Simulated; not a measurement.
# TiRh: response to a displaced atom

TiRh is deformed so: atom 1 (Ti) moved by (0.017, 0.017, 0.017) Å. What stress and forces result, by LAPW, PAW and all-electron datasets made for the crystal?

Computed with an electronic-structure code (DFT PBEsol, scalar-relativistic, unless a step's input says otherwise).

## Step 1: Starting point

Symmetry: Pm-3m, No. 221, cubic system. The conventional cell has a = 3.115 Å, b = 3.115 Å, c = 3.115 Å, α = 90.00°, β = 90.00°, γ = 90.00°. Around Ti (site symmetry m-3m) lie 8 Rh at 2.70 Å. Around Rh (site symmetry m-3m) lie 8 Ti at 2.70 Å.

As a file:

```
CELL_PARAMETERS angstrom
3.11520 0.00000 0.00000
0.00000 3.11520 0.00000
0.00000 0.00000 3.11520
ATOMIC_POSITIONS crystal
Ti 0.50000 0.50000 0.50000
Rh 0.00000 0.00000 0.00000
```

Atoms are numbered in the order of the input: Ti1, Rh2.

## Step 2: The deformed structure

Space group Pm-3m before, R3m after.

## Step 3: LAPW, all electrons

File input.yaml:

```yaml
crystal:
  lattice:
    - [3.115202, 0.0, 0.0]
    - [0.0, 3.115202, 0.0]
    - [0.0, 0.0, 3.115202]
  atoms:
    - { symbol: Ti, position: [0.5055601531, 0.5055601531, 0.5055601531] }
    - { symbol: Rh, position: [0.0, 0.0, 0.0] }
kpoints:
  mp_grid: { grid: [11, 11, 11] }
scf:
  occupations: { method: fermi_dirac, width: 0.03 }
hamiltonian:
  xc: pbesol
  pseudopotentials: { kind: all_electron, lapw: { basis_error: 0.00025 } }
output:
  forces: true
  stress: true
  eigenvalues: true
```

Command:

```console
dft run input.yaml --threads 1 --pin off --max-ram 2048MiB --backend cpu --events-out ev --progress --plain --runs-dir out
```

Output (excerpt; [...] marks lines left out):

```text
LAPW: plane waves up to 9.017 Å⁻¹, error target 2.5e-4 eV per atom; small_component_spin mean_spin; Ti in spheres of 1.308 Å, 18 of its electrons in bands, Dirac shells []; Rh in spheres of 1.360 Å, 27 of its electrons in bands, Dirac shells []
[...]
Pseudopotentials: kind: all_electron
Pseudopotential: Ti, LAPW, valence charge 18, Koelling and Harmon's equation, gaussian nucleus
Pseudopotential: Rh, LAPW, valence charge 27, Koelling and Harmon's equation, gaussian nucleus
Functional definition: PBEsol
[...]
Crystal: 2 atoms, lattice volume = 30.231 Å³
Basis set: ecut = 309.80555432052023 eV, 365 PW (Γ), exchange–correlation at level 2
Bands: 27, of which v1, the nominal top of the filled ones, is band 23 counted from 1 (22 counted from 0)
Symmetry: 6 space group operations
Space group: R3m (ITA 160), of the structure as read, at distance tolerance 3.1e-5 Å
k-points: 146 of 1331 (time reversal used)
[...]
SCF iter   1: F=—  HF=-153333.212944 eV  |F-HF|=—  |Δ(HF+E_count)|=         —  Δρ=5.63e-2  dr2=1.10e0  ethr=2.45e-3  ⟨swp⟩=2.0  Hψ=25805  notcnv=0
[...]
the basis was enlarged: its passes take 901.4 KiB over the memory plan, 1 of 1 planned eigensolver slots
[...]
SCF iter  11: F=-153332.156105 eV  HF=-153332.156105 eV  |F-HF|=6.82e-8  |Δ(HF+E_count)|=   7.32e-8  Δρ=8.05e-6  dr2=2.15e-8  ethr=1.04e-9  ⟨swp⟩=2.0  Hψ=11963  notcnv=0
[...]
SCF converged after 11 iterations
Free energy (F): -153332.156105 eV
[...]
E sigma→0 (E₀):  -153332.150806 eV
Entropy (-TS):   -0.010597 eV (-5.298 meV/atom)
Fermi energy:    19.422730 eV
[...]
--- Forces (eV/Å), atoms counted from 1 ---
  atom   1  Ti    -0.05989102    -0.05989102    -0.05989102
  atom   2  Rh     0.05988805     0.05988805     0.05988805
[...]
--- Stress (GPa, compression-positive) ---
       -8.083962       0.006217       0.006217
        0.006217      -8.083962       0.006217
        0.006217       0.006217      -8.083962
  P = ⅓ Tr σ = -8.0840 GPa (-80.840 kbar)
--- Band table (eV; the first three rows and the last of 146) ---
[...]
```

It took 61 s on 1 thread, shared host.

This run gives: pressure -8.08 GPa; no gap; largest force 0.104 eV/Å.

## Step 4: PAW with frozen cores

input.yaml, as its differences from that of step 3:

```diff
@@ -14,3 +14,3 @@
   xc: pbesol
-  pseudopotentials: { kind: all_electron, lapw: { basis_error: 0.00025 } }
+  pseudopotentials: { kind: paw }
 output:
@@ -19 +19,2 @@
   eigenvalues: true
+  efg: { contact_densities: true }
```

Command:

```console
dft run input.yaml --threads 1 --pin off --max-ram 2048MiB --backend cpu --events-out ev --progress --plain --runs-dir out
```

Output (excerpt; [...] marks lines left out):

```text
Rh: output.efg is read without spin–orbit coupling, which moves field gradients at and beside such atoms by some per cent and up to a factor of two; PAW files take it under magnetization.noncollinear and magnetization.spin_orbit
[...]
Pseudopotentials: kind: paw
Pseudopotential: Ti, paw, valence charge 12, recommended cutoff 420 eV (normal)
Pseudopotential: Rh, paw, valence charge 17, recommended cutoff 420 eV (normal)
[... 1 set-up line as earlier in the session ...]
[...]
Crystal: 2 atoms, lattice volume = 30.231 Å³
Basis set: ecut = 420 eV, 619 PW (Γ), exchange–correlation on 48×48×48 points (8 copies of the dense FFT grid, shifted against one another)
Bands: 19, of which v1, the nominal top of the filled ones, is band 15 counted from 1 (14 counted from 0)
[... 2 set-up lines as earlier in the session ...]
[...]
  atom   1  Ti    -0.06001369    -0.06001369    -0.06001369
  atom   2  Rh     0.05994282     0.05994282     0.05994282
[...]
--- Stress (GPa, compression-positive) ---
       -8.066260       0.006337       0.006337
        0.006337      -8.066260       0.006337
        0.006337       0.006337      -8.066260
  P = ⅓ Tr σ = -8.0663 GPa (-80.663 kbar)
--- PAW observables at the nuclei: V_zz in 10²¹ V/m², potentials from the cell's mean, atoms counted from 1 ---
  atom   1  Ti V_zz =    +0.003193   η = 0.0000   by run symmetry: allowed
            electrostatic potential = -2535.962714 V   contact ρ = 56644.436864 e/Å³
  atom   2  Rh V_zz =    +0.033419   η = 0.0000   by run symmetry: allowed
            electrostatic potential = -7024.374984 V   contact ρ = 788690.977547 e/Å³
--- Band table (eV; the first three rows and the last of 146) ---
  k-point 0: bands = ["-60.6111", "-39.1438", "-28.5007", "-28.4999", "-28.4999", "-15.3884", "-15.3883", "-15.3883", "10.6755", "13.0448", "13.0448", "15.8580", "15.8623", "15.8623", "18.9617", "18.9617", "20.6264", "20.6264", "20.6316"]
[...]
```

Wall time 6.4 s (1 thread, shared host).

Result: pressure -8.07 GPa; no gap; largest force 0.104 eV/Å; Vzz Ti1 0 (by symmetry or below 0.004), Rh2 0.03 (η = 0.00) (10²¹ V/m²).

## Step 5: All-electron PAW on datasets made for the crystal

input.yaml, as its differences from that of step 4:

```diff
@@ -14,3 +14,3 @@
   xc: pbesol
-  pseudopotentials: { kind: paw }
+  pseudopotentials: { kind: all_electron, datasets: crystal }
 output:
```

Command:

```console
dft run input.yaml --threads 1 --pin off --max-ram 2048MiB --backend cpu --events-out ev --progress --plain --runs-dir out
```

Output (excerpt; [...] marks lines left out):

```text
[...]
band count auto-derived: 13 (N_el = 13.0; filled up to band 7; 11 by the electrons, moments and atoms)
Rh: output.efg is read without spin–orbit coupling, which moves field gradients at and beside such atoms by some per cent and up to a factor of two; PAW files take it under magnetization.noncollinear and magnetization.spin_orbit
[...]
[... 1 set-up line as earlier in the session ...]
Pseudopotential: Ti, paw, valence charge 12, recommended cutoff 300 eV (normal), Koelling and Harmon's equation, gaussian nucleus
Pseudopotential: Rh, paw, valence charge 17, recommended cutoff 300 eV (normal), Koelling and Harmon's equation, gaussian nucleus
[... 1 set-up line as earlier in the session ...]
[...]
Crystal: 2 atoms, lattice volume = 30.231 Å³
Basis set: ecut = 300 eV, 365 PW (Γ), exchange–correlation on 36×36×36 points (8 copies of the dense FFT grid, shifted against one another)
[...]
  atom   1  Ti    -0.05998333    -0.05998333    -0.05998333
  atom   2  Rh     0.05996362     0.05996362     0.05996362
[...]
--- Stress (GPa, compression-positive) ---
       -8.081532       0.006271       0.006271
        0.006271      -8.081532       0.006271
        0.006271       0.006271      -8.081532
  P = ⅓ Tr σ = -8.0815 GPa (-80.815 kbar)
  It holds what live shells' own plane waves past their cutoff add
--- PAW observables at the nuclei: V_zz in 10²¹ V/m², potentials from the cell's mean, atoms counted from 1 ---
  atom   1  Ti V_zz =    +0.002205   η = 0.0000   by run symmetry: allowed
            electrostatic potential = -2534.485634 V   contact ρ = 56691.381658 e/Å³
  atom   2  Rh V_zz =    +0.033431   η = 0.0000   by run symmetry: allowed
            electrostatic potential = -7022.523919 V   contact ρ = 788713.010553 e/Å³
--- Band table (eV; the first three rows and the last of 146) ---
  k-point 0: bands = ["11.9089", "14.2765", "14.2765", "17.0911", "17.0953", "17.0953", "20.1959", "20.1959", "21.8598", "21.8598", "21.8650"]
[...]
```

Wall time 18 s (1 thread, shared host).

In short: pressure -8.08 GPa; no gap; largest force 0.104 eV/Å; Vzz Ti1 0 (by symmetry or below 0.004), Rh2 0.03 (η = 0.00) (10²¹ V/m²).

## Step 6: Stress and forces compared

Stress (GPa, compression positive):

```csv
method,xx,yy,zz,yz,xz,xy
LAPW,-8.08,-8.08,-8.08,0.01,0.01,0.01
PAW,-8.07,-8.07,-8.07,0.01,0.01,0.01
crystal datasets,-8.08,-8.08,-8.08,0.01,0.01,0.01
```

Forces (eV/Å):

```csv
atom,LAPW x,LAPW y,LAPW z,PAW x,PAW y,PAW z,crystal datasets x,crystal datasets y,crystal datasets z
Ti1,-0.060,-0.060,-0.060,-0.060,-0.060,-0.060,-0.060,-0.060,-0.060
Rh2,0.060,0.060,0.060,0.060,0.060,0.060,0.060,0.060,0.060
```

| method | pressure (GPa) | largest force (eV/Å) | Vzz Rh2 (10²¹ V/m²) | SCF cycles, all passes | time |
| --- | --- | --- | --- | --- | --- |
| LAPW | -8.08 | 0.104 | – | 11 | 61 s |
| PAW | -8.07 | 0.104 | 0.03 | 6 | 6.4 s |
| crystal datasets | -8.08 | 0.104 | 0.03 | 10 | 18 s |

## Step 7: Results

| quantity | value |
| --- | --- |
| pressure | LAPW -8.08, PAW -8.07, crystal datasets -8.08 GPa |
| largest shear or deviatoric stress (LAPW) | 0.01 GPa |
| force on Ti1 along the move | -0.104 eV/Å |

In words: Ti1 feels a force against its move, a stiffness of 3.46 eV/Å² with all periodic images moving together. No run of the undeformed cell stands beside it, so the pressure holds what the given cell had before the change. PAW: stress within 0.02 GPa of LAPW, forces within 1 meV/Å. Crystal datasets: stress within 0.01 GPa of LAPW, forces within 1 meV/Å.
